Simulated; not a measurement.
# 209Bi NMR of the central transition in BiSBr

Cell: an entry of the Crystallography Open Database (COD), its atoms then relaxed with PBE in this cell.

Space group Pnma (No. 62); a = 8.0200, b = 4.0100, c = 9.7000 Å.

```csv
site,Wyckoff,site symmetry,x,y,z
Bi,4c,.m.,0.1474,0.2500,0.8689
S,4c,.m.,0.8313,0.2500,0.9434
Br,4c,.m.,0.5097,0.2500,0.1711
```

One atom of each set is listed.

The numbers come from a DFT calculation (PBE, plane waves and PAW, scalar-relativistic, 420 eV cutoff, Γ-centred 4×7×3 k-points, Fermi–Dirac smearing 0.02 eV).

209Bi has I = 9/2 and Q = -516.0 mb (Pyykkö 2018); at 9.4 T its Larmor frequency is ν₀ = 65.4 MHz (from the bare nuclear moment; shielding lowers the observed one by a per cent or two). Only the quadrupole interaction is simulated: positions count from each site's isotropic chemical shift, and shift anisotropy, dipolar and J coupling are left out.

Simulated pattern of one Bi site (static powder, Gaussian broadening 700 kHz):

offset (kHz), height and a bar:
```
 -10920.5          0 
 -10372.8          5 ##
  -9825.1         29 #########
  -9277.4         42 #############
  -8729.7         45 #############
  -8182.0         47 ##############
  -7634.3         49 ###############
  -7086.6         52 ################
  -6538.9         55 ################
  -5991.2         59 ##################
  -5443.5         64 ###################
  -4895.8         71 #####################
  -4348.1         85 ##########################
  -3800.4        100 ##############################
  -3252.7         88 ##########################
  -2705.0         76 #######################
  -2157.3         70 #####################
  -1609.6         68 ####################
  -1061.9         66 ####################
   -514.2         66 ####################
     33.5         64 ###################
    581.2         57 #################
   1128.9         58 #################
   1676.6         67 ####################
   2224.3         87 ##########################
   2772.0         97 #############################
   3319.7         62 ###################
   3867.4         47 ##############
   4415.1         41 ############
   4962.9         27 ########
   5510.6          5 #
   6058.3          0
```

Problem. Which |C_Q| and η does the pattern imply?

Solution. The pattern spans 15110 kHz before broadening and its centre of gravity is at -2206 kHz, which fixes P_Q; the places of the horns and steps fix η. That gives P_Q = 322 MHz, |C_Q| = 312 MHz and η = 0.45. The sign of C_Q can't be read from the pattern.

With ν_Q/ν₀ up to 0.20, terms beyond second order are no longer negligible.

Spin–orbit coupling is left out, which by the program's warning shifts gradients at and beside heavy atoms such as Bi by some per cent, and by up to a factor of two. Newer work puts Q(²⁰⁹Bi) near −420 mb, which would lower these couplings by about a fifth.

A run of the calculation behind this (12 atoms in its input) took 3 min (wall time) on one thread of Arm Neoverse V1. Launch command: `dft run input.yaml --threads 1 --pin off --max-ram 2560MiB --backend cpu --events-out ev --progress --plain --runs-dir out`. The host was shared, and the program was a development build.
